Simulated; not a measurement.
# CdSe (Cadmoselite) (P6_3mc): a series of runs, part 2 of 2

The steps go on from the part before.

## Step 4: Band structure, rPW86-PBE, collinear spin, ferromagnetic start (volume scaled by 0.88)

File input.yaml:

```yaml
crystal:
  lattice:
    - [4.1206210771, 0.0, 0.0]
    - [-2.0603105385, 3.5685625321, 0.0]
    - [0.0, 0.0, 6.7271534793]
  atoms:
    - { symbol: Cd, position: [0.6666666667, 0.3333333333, 0.5], spin: 0.875 }
    - { symbol: Cd, position: [0.3333333333, 0.6666666667, 0.0], spin: 0.125 }
    - { symbol: Se, position: [0.6666666667, 0.3333333333, 0.885] }
    - { symbol: Se, position: [0.3333333333, 0.6666666667, 0.385] }
kpoints:
  mp_grid: { grid: [7, 7, 4] }
  band_path:
    path:
      - [0.0, 0.0, 0.0]
      - [0.5, 0.0, 0.0]
      - [0.3333333333, 0.3333333333, 0.0]
      - [0.0, 0.0, 0.0]
      - [0.0, 0.0, 0.5]
      - [0.5, 0.0, 0.5]
      - [0.3333333333, 0.3333333333, 0.5]
      - [0.0, 0.0, 0.5]
    npoints: 10
scf:
  occupations: { method: gaussian, width: 0.05 }
hamiltonian:
  xc: { exchange: rpw86, correlation: pbe }
  pseudopotentials:
    kind: all_electron
    lapw: { basis_error: 0.002 }
    dirac_shells: { Cd: ["3p", "3d"], Se: ["3p"] }
magnetization:
  spin_polarized: true
  initial_magnetization: 1.0
  spin_locking: { lock_magnetization: hard }
output:
  forces: true
  stress: true
  eigenvalues: true
```

Potentials or basis: all-electron LAPW, inner shells corrected to Dirac's equation.

The run is started by

```
dft run input.yaml --threads 2 --pin off --max-ram 6144MiB --backend cpu --events-out ev --progress --plain --runs-dir out
```

Run time: 99 s. Hardware: 2 threads of Arm Neoverse V2, shared host; peak memory 0.71 GiB.

It converged, with:

| Property | Result |
| --- | --- |
| Free energy | -436965.0587 eV |
| Pressure | 18.2 GPa |
| Largest force | 0.483 eV/Å |
| Absolute moment | 1.00 μB per cell |
| Site moments | Cd +0.09; Se +0.21 μB |

Forces on the atoms (eV/Å):
```
Cd   0.000  0.000  0.483
Cd   0.000  0.000  0.483
Se   0.000  0.000 -0.483
Se   0.000  0.000 -0.483
```

Stress tensor (GPa, compression positive):
```
19.62  0.00  0.00
 0.00 19.62  0.00
 0.00  0.00 15.32
```

Caveat: the total moment is fixed, so each spin has its own Fermi level.

## Step 5: Density of states, PBEsol, collinear spin, ferrimagnetic start

File input.yaml:

```yaml
crystal:
  lattice:
    - [4.3, 0.0, 0.0]
    - [-2.15, 3.7239092363, 0.0]
    - [0.0, 0.0, 7.02]
  atoms:
    - { symbol: Cd, position: [0.6666666667, 0.3333333333, 0.5], spin: 0.5 }
    - { symbol: Cd, position: [0.3333333333, 0.6666666667, 0.0], spin: -0.25 }
    - { symbol: Se, position: [0.6666666667, 0.3333333333, 0.885] }
    - { symbol: Se, position: [0.3333333333, 0.6666666667, 0.385] }
kpoints:
  mp_grid: { grid: [7, 7, 4] }
scf:
  occupations: { method: fermi_dirac, width: 0.05 }
hamiltonian:
  xc: pbesol
  pseudopotentials: { kind: all_electron, datasets: crystal }
magnetization:
  spin_polarized: true
output:
  forces: true
  stress: true
  eigenvalues: true
  dos: { projected: false, de: 0.1, e_range: [-20, 6] }
  elf: true
  volumetric_format: npy
```

Potentials or basis: all-electron PAW datasets made for the crystal.

The run is started by

```
dft run input.yaml --threads 2 --pin off --max-ram 6144MiB --backend cpu --events-out ev --progress --plain --runs-dir out
```

Log:

```text
Warning: RAYON_NUM_THREADS=2 ignored (pool sized by the plan → 2); use --threads N
hamiltonian.pseudopotentials.datasets: crystal makes datasets for this crystal and solves the spheres of its atoms anew in each pass: cutoff 340.0 eV, the density's 1360.0 eV; for an error of 0.50 meV an atom under PBE, 2.0 meV for the cell; an energy difference from a run of another recipe may be off by several times the error for the cell, under r2SCAN by more, where some 0.1 meV an atom stays at smaller errors; Se in spheres of 1.286 Å, 16 of its electrons in bands; Cd in spheres of 1.318 Å, 20 of its electrons in bands
Engine: dft, aarch64-unknown-linux-gnu
Pseudopotentials: kind: all_electron
Pseudopotential: Cd, paw, valence charge 20, recommended cutoff 340 eV (normal), crystal/all_electron/pbesol/scalar/gaussian/Cd, Koelling and Harmon's equation, gaussian nucleus
Pseudopotential: Se, paw, valence charge 16, recommended cutoff 340 eV (normal), crystal/all_electron/pbesol/scalar/gaussian/Se, Koelling and Harmon's equation, gaussian nucleus
Functional definition: PBEsol
  exchange = pbesol_x
  correlation = pbesol_c
a search for the magnetic state begins, with frozen cores and fixed partial waves. It gives no result and prints no iterations
the search for the magnetic state of this step took 13 SCF iterations with frozen cores. It stayed in its first state, in which the spheres begin
Crystal: 4 atoms, lattice volume = 112.410 Å³
Basis set: ecut = 340 eV, 1641 PW (Γ), exchange–correlation on 54×54×90 points (8 copies of the dense FFT grid, shifted against one another)
Bands: 44, of which v1, the nominal top of the filled ones, is band 36 counted from 1 (35 counted from 0)
Symmetry: 6 space group operations
Space group: P3m1 (ITA 156), of the structure as read, at distance tolerance 4.8e-5 Å
Magnetic group: BNS 156.49 (UNI 1279), of the structure as read, at distance tolerance 4.8e-5 Å
k-points: 28 of 196 (time reversal used)
Non-local potential: Cd, projectors of the file, l = 0: 2, l = 1: 2, l = 2: 2
Non-local potential: Se, projectors of the file, l = 0: 1, l = 1: 1, l = 2: 3
PAW form: soft (Blöchl's): semilocal exchange-correlation on the pseudo side does not see the compensation charge
[... 34 lines left out ...]
By the cutoff:   a pressure is off by up to 0.007 GPa (1.2 times the spheres' own share and the shells' term, over an atom's volume, and 0.004 GPa: a bound that held against runs at twice the plane waves)
Past the cutoffs: a stress includes 0.0028 GPa for waves and charges beyond them, in addition to the slope of what the spheres take
In the spheres:  the bands' charges fall short by 1.3e-4 e at most (sound up to 1e-3)
Fermi energy:    8.360944 eV
--- Per-component energies (eV) ---
  E_band       = -1738.497732
  E_kinetic    = 675.922929
  E_local      = -10506.061115  (includes V_loc(G=0)·N_el)
  E_nonlocal   = -2881.194164
  E_hartree    = 5062.466840
  E_xc         = -272.818898
  E_vxc        = -355.321860  (∫ρ·V_xc dr)
  E_paw        = -446048.180297  (= ΣΔE_a)
  E_vpaw       = -24595.630440  (= ΣTr[D̂ρ^β])
  E_ewald      = -8323.002769
  E_smearing   = -0.000044  (= −TS)
  E_closure    = 25798.855509  (closes the sum)
  Σ components = -436494.012010   (vs F -436494.012010, Δ=0.00e0)
  The terms above E_closure are by the made datasets' own strengths, without shells solved beside the bands.
--- Forces (eV/Å), atoms counted from 1 ---
  atom   1  Cd     0.00000000     0.00000000     0.26510749
  atom   2  Cd     0.00000000    -0.00000000     0.26510751
  atom   3  Se    -0.00000000     0.00000000    -0.26510949
  atom   4  Se    -0.00000000    -0.00000000    -0.26510941
  max |Σ_I F_I| component: 3.89e-6 eV/Å
--- Stress (GPa, compression-positive) ---
        0.780247       0.000000       0.000000
        0.000000       0.780247       0.000000
        0.000000       0.000000      -1.044848
  P = ⅓ Tr σ = 0.1719 GPa (1.719 kbar)
--- Band table (eV; the first three rows and the last of 56) ---
  k-point 0 ↑: bands = ["-93.4575", "-93.4575", "-54.5583", "-54.5580", "-54.5580", "-54.5580", "-54.5580", "-54.5580", "-38.6602", "-38.6602", "-38.6602", "-38.6602", "-38.6505", "-38.6505", "-38.6504", "-38.6504", "-38.6504", "-38.6503", "-4.5844", "-4.2102", "0.1273", "0.1273", "0.1831", "0.1831", "0.1919", "0.4917", "0.4917", "0.5577", "0.5577", "0.8361", "3.7499", "7.3131", "7.3131", "8.0259", "8.0386", "8.0386", "8.6169", "10.0564", "13.8507", "13.8507"]
  k-point 1 ↑: bands = ["-93.4575", "-93.4575", "-54.5582", "-54.5580", "-54.5580", "-54.5580", "-54.5580", "-54.5580", "-38.6602", "-38.6602", "-38.6602", "-38.6602", "-38.6505", "-38.6505", "-38.6504", "-38.6504", "-38.6504", "-38.6503", "-4.5294", "-4.2643", "0.1334", "0.1334", "0.1728", "0.1728", "0.2323", "0.5032", "0.5032", "0.5499", "0.5499", "0.6531", "4.2621", "6.8300", "7.4121", "7.4121", "7.9243", "7.9243", "9.6783", "10.1615", "13.6428", "13.9328"]
  k-point 2 ↑: bands = ["-93.4575", "-93.4575", "-54.5581", "-54.5581", "-54.5580", "-54.5580", "-54.5580", "-54.5580", "-38.6602", "-38.6602", "-38.6602", "-38.6602", "-38.6505", "-38.6505", "-38.6505", "-38.6505", "-38.6503", "-38.6503", "-4.3965", "-4.3965", "0.1510", "0.1510", "0.1510", "0.1510", "0.3816", "0.3816", "0.5283", "0.5283", "0.5283", "0.5283", "5.4319", "5.4319", "7.6606", "7.6606", "7.6606", "7.6606", "10.2809", "10.2809", "13.7533", "13.7533"]
  k-point 27 ↓: bands = ["-93.4575", "-93.4575", "-54.5582", "-54.5582", "-54.5581", "-54.5581", "-54.5580", "-54.5580", "-38.6603", "-38.6603", "-38.6602", "-38.6602", "-38.6505", "-38.6505", "-38.6505", "-38.6505", "-38.6503", "-38.6503", "-4.1112", "-4.1112", "0.2994", "0.2994", "0.3187", "0.3187", "0.4699", "0.4699", "0.5167", "0.5167", "0.9136", "0.9136", "3.8990", "3.8990", "5.6637", "5.6637", "6.9424", "6.9424", "11.7220", "11.7220", "13.7025", "13.7025"]
```

Run time: 97 s. Hardware: 2 threads of Arm Neoverse V2, shared host; peak memory 1.3 GiB.

Results:

| Item | Value |
| --- | --- |
| Free energy | -436494.0120 eV |
| Pressure | 0.2 GPa |
| Largest force | 0.265 eV/Å |
| Band gap on the k mesh | 0.58 eV, direct |
| Net moment | 0.00 μB per cell |
| Absolute moment | 0.00 μB per cell |

Forces in eV/Å, atoms in the order of the input:
```
Cd   0.000  0.000  0.265
Cd   0.000  0.000  0.265
Se   0.000  0.000 -0.265
Se   0.000  0.000 -0.265
```

States per cell in windows of 1 eV (zero at the valence-band top; states under -8 eV left out):
```
from (eV)     up   down
     -8.0  10.00  10.00
     -7.0   0.00   0.00
     -6.0   0.00   0.00
     -5.0   0.55   0.55
     -4.0   1.13   1.13
     -3.0   0.97   0.97
     -2.0   2.20   2.20
     -1.0   1.16   1.16
      0.0   0.00   0.00
      1.0   0.03   0.03
      2.0   0.38   0.38
      3.0   1.36   1.36
      4.0   0.67   0.67
      5.0   1.51   1.51
```

Caveat: the program warned that the printed levels may be off, so bands, gaps and densities of states are rough; the starting moments weren't kept.

## Step 6: Overview

```tsv
task	level	potentials or basis	spin	fixed moment (μB)	cell	k mesh	cutoff (eV)	smearing	basis error allowed	gap on the mesh (eV)	pressure (GPa)	moment (μB)	largest force (eV/Å)
density of states	PBEsol	all-electron LAPW, point nuclei	non-collinear, antiferromagnetic start	-	as given	5 × 5 × 3	279	methfessel-paxton 0.1 eV	0.001 eV/atom	0.57	0.2	0.00	0.27
projected density of states	PBE exchange only	all-electron LAPW, scalar-relativistic	off	-	cell strained at random at fixed volume	7 × 7 × 4	289	fermi-dirac 0.1 eV	0.001 eV/atom	0.58	11.1	-	0.57
band structure	rPW86-PBE	all-electron LAPW, inner shells corrected to Dirac's equation	collinear, ferromagnetic start	1.0	volume scaled by 0.88	7 × 7 × 4	287	gaussian 0.05 eV	0.002 eV/atom	-	18.2	-	0.48
density of states	PBEsol	all-electron PAW datasets made for the crystal	collinear, ferrimagnetic start	-	as given	7 × 7 × 4	340	fermi-dirac 0.05 eV	-	0.58	0.2	0.00	0.27
```

Caveats: the starting moments weren't kept (some runs); the program listed the state as in doubt (some runs); the total moment is fixed, so each spin has its own Fermi level (some runs); the program warned that the printed levels may be off, so bands, gaps and densities of states are rough (some runs).

Compare energies only between runs with the same functional and basis.

## Step 7: Comparison with measurements

Step 2. Measured gap of CdSe: 1.841 eV (2 K; a printed reference work, data compilation). This calculation gives 0.57 eV (-1.27 eV). So large a miss can be the level of theory's own, or it may mean another phase, state or a wrong row. Spin-orbit coupling on Cd, Se is left out. The value is that of PBEsol, without temperature or zero-point motion. Semilocal functionals fall short of measured gaps as a rule.

Step 5. Measured gap of CdSe: 1.841 eV (2 K; a printed reference work, data compilation). This calculation gives 0.58 eV (-1.26 eV). So large a miss can be the level of theory's own, or it may mean another phase, state or a wrong row. Spin-orbit coupling on Cd, Se is left out. The value is that of PBEsol, without temperature or zero-point motion. Semilocal functionals fall short of measured gaps as a rule.
